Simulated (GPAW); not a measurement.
TiGa in GPAW: convergence with convergence criteria

The system is TiGa.

```xyz
2
Lattice="2.7960 0.0000 0.0000 0.0000 2.7960 0.0000 0.0000 0.0000 3.9529" Properties=species:S:1:pos:R:3 pbc="T T T"
Ga    0.0000    0.0000    0.0000
Ti    1.3980    1.3980    1.9764
```

The cell comes from a database or a generator and needn't be the stable form of this composition.

```yaml
Program: GPAW 26.7.0
Task: convergence study
Functional: PBE
Potentials_or_basis: GPAW PAW data sets (gpaw-data 1.2.1)
Cutoff: 600 eV
Basis: pw
k_mesh: 7 × 7 × 5
Occupations: fermi-dirac, width 0.05 eV
Spin: no spin polarisation
```

These are the settings of the first run; the series varies convergence criteria, with any setting tied to it.

Hardware: 1 thread of Arm Neoverse V1 (shared host).

```csv
convergence criteria,"energy less the tightest run, at zero smearing (meV/atom)",SCF cycles,CPU time (s),peak memory (GiB)
density=0.001 energy=0.01 eigenstates=0.0001,0.00,7,7.3,0.14
default,0.00,9,9.1,0.14
density=1e-05 energy=1e-05,0.00,10,9.6,0.14
density=1e-05 forces=0.0001,0.00,11,10,0.14
density=1e-06 energy=1e-06 eigenstates=1e-10,0.00,11,11,0.14
```

Against the tightest run, the energy stays within 1 meV/atom from density=0.001 energy=0.01 eigenstates=0.0001 on. The tightest run that finished is the yardstick and may itself not be fully converged.
